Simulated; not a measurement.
NaTiO2:

```xyz
4
Lattice="1.5066 0.8698 5.3990 -1.5066 0.8698 5.3990 0.0000 -1.7397 5.3990" Properties=species:S:1:pos:R:3 pbc="T T T"
Ti    0.0000    0.0000    8.0986
Na    0.0000    0.0000    0.0000
O     0.0000    0.0000    3.8257
O     0.0000    0.0000   12.3714
```

The cell comes from a database or a generator and needn't be the stable form of this composition.

| Property | Result |
| --- | --- |
| Program | unnamed code |
| Task | relaxation of cell and atoms |
| Functional | PBEsol |
| Potentials or basis | built-in PAW |
| Cutoff | 420 eV (not typed: the program's choice for these potentials) |
| k mesh | 10 × 10 × 10 |
| Occupations | fermi-dirac, width 0.05 eV |
| Spin | no spin polarisation |

At the start: volume 10.61 Å³/atom.

How do energy, volume and symmetry change on relaxing?

It ends after 7 steps and the volume is 10.34 Å³/atom (-2.5 %); space group R-3m (No. 166, to 0.05 Å).

The path:
```
step  energy change (eV)  largest force (eV/Å)  volume (Å³)
   1              0.0000                0.0313        42.45
   2             -0.0328                0.1730        41.69
   3             -0.0380                0.0114        41.50
   4             -0.0383                0.0090        41.43
   5             -0.0357                0.0084        41.43
   6             -0.0359                0.0056        41.37
   7             -0.0357                0.0056        41.37
```

Final structure:
```
CELL_PARAMETERS angstrom
1.47634 0.85237 5.47956
-1.47634 0.85237 5.47956
0.00000 -1.70473 5.47956
ATOMIC_POSITIONS crystal
Ti 0.50000 0.50000 0.50000
Na 0.00000 0.00000 0.00000
O 0.23655 0.23655 0.23655
O 0.76345 0.76345 0.76345
```

Caveat: the plane-wave basis is chosen anew once the cell has moved, so the energies of steps on either side of that aren't comparable; the pressure holds a Pulay correction of +0.6 GPa for the finite cutoff; an odd number of electrons without spin polarisation forces a metal; a magnetic or distorted state may lie lower; the PAW data sets come from PBE, with cores solved anew for the run's functional, which leaves a small shift of forces and pressure.

Timing: the PBEsol cell relaxation behind this (4 atoms in its input) needed 23 s (wall time) on 2 threads of Arm Neoverse V1, with a peak memory of 0.4 GiB. Command: `dft run input.yaml --threads 2 --pin off --max-ram 5632MiB --backend cpu --events-out ev --progress --plain --runs-dir out`. The host was shared, so the time is rough. The program was a development build.
